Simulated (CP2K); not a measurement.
## TiRh under changes of volume

One of the cells (15.116 Å³/atom); the others are scaled copies at fixed shape and fractional positions:

```xyz
2
Lattice="3.1152 0.0000 0.0000 0.0000 3.1152 0.0000 0.0000 0.0000 3.1152" Properties=species:S:1:pos:R:3 pbc="T T T"
Rh    0.0000    0.0000    0.0000
Ti    1.5576    1.5576    1.5576
```

The cell comes from a database or a generator and needn't be the stable form of this composition.

- Program: CP2K 2026.2
- Functional: PBEsol
- Potentials or basis: POTENTIAL_UZH Rh GTH-PBE-q17, Ti GTH-PBE-q12; TZVP-MOLOPT-PBE-GTH basis
- Density cutoff: 6123 eV
- k mesh: 9 × 9 × 9
- Occupations: fermi-dirac, width 0.01 eV
- Spin: no spin polarisation

| volume (Å³/atom) | energy over the lowest point (meV/atom) | pressure (GPa) |
| --- | --- | --- |
| 14.209 | 6.21 | 5.7 |
| 14.511 | 0.00 | 0.9 |
| 14.813 | 2.27 | -3.3 |
| 15.116 | ? | ? |
| 15.418 | 29.01 | -10.5 |
| 15.720 | 51.68 | -13.5 |
| 16.023 | 79.73 | -16.2 |

Question: What does the run at 15.116 Å³/atom give?

Answer: Energy over the lowest point 12.12 meV/atom; pressure -7.1 GPa.

Worked out: A Birch-Murnaghan fit of order 3 (a polynomial in V^(-2/3)) to the other rows has its minimum at 14.57 Å³/atom with B0 = V·E''(V) = 214 GPa and B' = 4.9. It gives 12.29 meV/atom at 15.116 Å³/atom, against the run's 12.12, and -dE/dV = -7.1 GPa, against -7.1.

Energies are extrapolated to zero smearing.

Caveats: the potentials were made for another functional, which shifts forces and pressure; the basis of atomic orbitals isn't converged, which shifts pressures, moduli and gaps.

Cost: 7 timed runs behind this (PBEsol single point; inputs of 2 atoms) took 86 s to 2 min of wall time each (median 1.8 min), on one thread of Arm Neoverse V2. Launch command: `OMP_NUM_THREADS=1 cp2k.psmp -i tirh_eos.inp -o tirh_eos.out`. The hosts were shared, so the times are rough.
